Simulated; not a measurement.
GdRh:

```xyz
2
Lattice="3.4350 0.0000 0.0000 0.0000 3.4350 0.0000 0.0000 0.0000 3.4350" Properties=species:S:1:pos:R:3 pbc="T T T"
Gd    0.0000    0.0000    0.0000
Rh    1.7175    1.7175    1.7175
```

Base run:

| Item | Value |
| --- | --- |
| Program | unnamed code |
| Functional | PBE |
| Potentials or basis | built-in PAW |
| Cutoff | 420 eV (not typed: the program's choice for these potentials) |
| k mesh | 7 × 7 × 7 |
| Occupations | fermi-dirac, width 0.05 eV |
| Spin | collinear spin, ferromagnetic start |
| Starting moments | [8.75, 0.75] μB |
| Fixed moment | 9.5 μB |

Its results: pressure 10.0 GPa; site moments Gd +7.42; Rh +1.22 μB.

After a change of settings the same cell gave: pressure 5.3 GPa; site moments Gd +6.72; Rh -0.78 μB. Which change was it?
A. fixed moment from 9.5 μB to 7.6 μB; moments at the start from [8.75, 0.75] to [7.0, 0.6]
B. fixed moment from 9.5 μB to 3.8 μB; moments at the start from [8.75, 0.75] to [3.5, 0.3]
C. fixed moment from 9.5 μB to 5.7 μB; moments at the start from [8.75, 0.75] to [5.25, 0.45]
D. fixed moment from 9.5 μB to 11.4 μB; moments at the start from [8.75, 0.75] to [10.5, 0.9]

C.

Caveats: the total moment is fixed, so each spin has its own Fermi level; the thresholds are loose for stress; the starting moments weren't kept (some runs).

Time and hardware: 7 timed runs behind this (PBE single point; inputs of 2 atoms) took 2.5 to 13 s of wall time each (median 3.4 s), on 2 threads of Arm Neoverse V1. Launch command: `dft run input.yaml --threads 2 --pin off --max-ram 5632MiB --backend cpu --events-out ev --progress --plain --runs-dir out`. The hosts were shared with other jobs. The program was a development build.
